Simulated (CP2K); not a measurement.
BaGaGeH:

```xyz
4
Lattice="4.3344 0.0000 0.0000 -2.1672 3.7537 0.0000 0.0000 0.0000 5.1895" Properties=species:S:1:pos:R:3 pbc="T T T"
Ba    0.0000    0.0000    0.0000
Ge    0.0000    2.5025    2.3026
Ga    2.1672    1.2512    2.8189
H     2.1672    1.2512    4.5304
```

Base run:

- Program: CP2K 2026.2
- Functional: PBEsol
- Potentials or basis: POTENTIAL_UZH Ba GTH-PBE-q10, Ge GTH-PBE-q4, Ga GTH-PBE-q13, H GTH-PBE-q1; TZVP-MOLOPT-PBE-GTH basis
- Density cutoff: 7483 eV
- k mesh: 7 × 7 × 5
- Occupations: gaussian, width 0.05 eV
- Spin: no spin polarisation

Its results: band gap on the k mesh 0.53 eV, direct; pressure 0.0 GPa.

**Question.** The run is repeated on the same cell with these changes: functional from PBEsol to PBE; ngrids from 5 to 4. What comes out?

**Answer.** Band gap on the k mesh 0.53 eV, direct; pressure 2.1 GPa.

Caveats: spin-orbit coupling is left out, which moves the levels of the heavy elements; an odd mesh through Γ misses points on the zone boundary, where band edges often lie; the basis of atomic orbitals isn't converged, which shifts pressures, moduli and gaps; the potentials were made for another functional, which shifts forces and pressure (some runs).

Wall-clock times with 4 atoms in the input: PBEsol single point, 2 min; PBE single point, 2.2 min. They ran on one thread of Arm Neoverse V1. Launch command: `OMP_NUM_THREADS=1 cp2k.psmp -i bagageh_scf.inp -o bagageh_scf.out`. Each time covers all that its run computed. The hosts were shared with other jobs, which can slow a run.
